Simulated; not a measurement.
**One input on several machines: PBE, all-electron LAPW, ThCu2P2 (P-3m1)**

Program: an electronic-structure code. No other job shared the machine, and each run was timed once from launch to exit. Hardware: an Arm Neoverse N1 node (56 of its 64 cores, memory capped at 64 GiB); a node with eight NVIDIA H100 80GB cards and 96 AMD EPYC 7R13 cores. Times and memory are rounded to two significant figures, and ratios are formed from the unrounded values. A row is a single run, so small differences between rows aren't established. Precision is the program's default, which can work at lower precision in parts of a run. Card memory is the largest of readings taken every 0.4 s, so short peaks can be missed, and it isn't given for runs under about 3 s. It shows what a run took, which needn't be the least that it can run in: the program holds more work at once where threads and free memory allow.

Commands are shown without the flags for output files and display.

```
atoms                                                              : 5
electrons in bands                                                 : 108
cell volume                                                        : 90.9 Å³
cutoff (chosen by the program)                                     : 314.2 eV
k mesh                                                             : 14×14×8
k points solved                                                    : 168
symmetry operations used (translations within a supercell counted) : 12
plane waves at Γ                                                   : 1117
dense FFT grid                                                     : 24×24×40
bands at the start                                                 : 56
spin                                                               : none
first density                                                      : superposed atoms
```

The input file:

```yaml
crystal:
  lattice:
    - [4.028000, 0.000000, 0.000000]
    - [-2.014000, 3.488350, 0.000000]
    - [0.000000, 0.000000, 6.469000]
  atoms:
    - { symbol: Th, position: [0.000000, 0.000000, 0.000000] }
    - { symbol: Cu, position: [0.333333, 0.666667, 0.637000] }
    - { symbol: Cu, position: [0.666667, 0.333333, 0.363000] }
    - { symbol: P, position: [0.333333, 0.666667, 0.264500] }
    - { symbol: P, position: [0.666667, 0.333333, 0.735500] }
kpoints:
  mp_grid: { grid: [14, 14, 8] }
hamiltonian:
  xc: pbe
  pseudopotentials: { kind: all_electron, lapw: {} }
scf:
  occupations: { method: cold, width: 0.15 }
  n_extra_bands: 2
output: { forces: true }
```

```csv
machine share,command,wall time,SCF clock,outside it,CPU time,SCF iterations,threads,the cards share,host memory (GiB),fullest card (GiB),remarks
1 × H100,dft run input.yaml --backend cuda --devices 1,12 s,9.4 s,2.4 s,4.1 min,14,96,,3.0,51,card 51 of 80 GiB
2 × H100,dft run input.yaml --backend cuda --devices 2,9.1 s,6.1 s,2.9 s,3.0 min,14,2×48,k points,4.3,30,
"56 threads, Neoverse N1",taskset -c 8-63 dft run input.yaml --threads 56 --backend cpu --max-ram 64GiB,19 s,18 s,0.71 s,14 min,14,56,,4.2,,
8 × H100,dft run input.yaml --backend cuda --devices 8,12 s,4.6 s,7.0 s,110 s,14,8×8,k points,4.5,9.6,
```

The SCF clock is the program's own. It runs from the start of the first SCF loop to the final result and holds forces, stress, later SCFs and response steps. Outside it lie start-up, exit and the set-up ahead of the first loop, which depends on the cell and the method.

LAPW's cutoff and plane waves are those at the start; the program can enlarge the basis.

«card a of b GiB» or «host a of b GiB»: the run took three quarters or more of a card's memory (or the program reckoned to fill 85 % of what was free), or 60 % or more of the host memory that it had. The program fits its work to the free memory, so such a run may be limited by memory even where its log doesn't say so. Rows whose remarks tell of memory aren't like for like with rows without. Threads written as a×b are a pools of b host workers, as the log lists them; the log's own count of threads can differ.

Among these rows the slowest by wall time (56 threads, Neoverse N1) takes 2.1 times as long as the fastest (2 × H100). Up to 60 % of a wall time lies outside the SCF clock (8 × H100), so the wall times show the speed at the clocked work only in part. On the SCF clock alone the slowest (56 threads, Neoverse N1) takes 4.0 times as long as the fastest (8 × H100).

How long does the same input take on 4 × H100 (dft run input.yaml --backend cuda --devices 4)?

9.3 s, in 14 SCF iterations, about 2 % more than the time on 2 × H100 (too small a difference for single runs to establish); peak host memory 4.8 GiB, 18 GiB on the fullest card. Of the wall time 5.1 s is on the SCF clock and 4.2 s outside. On the SCF clock alone it is 0.82 times that on 2 × H100 (5.1 s against 6.1 s). The cards share k points, with 4 pools of 24 host workers by the log's list (its own count of threads can differ).
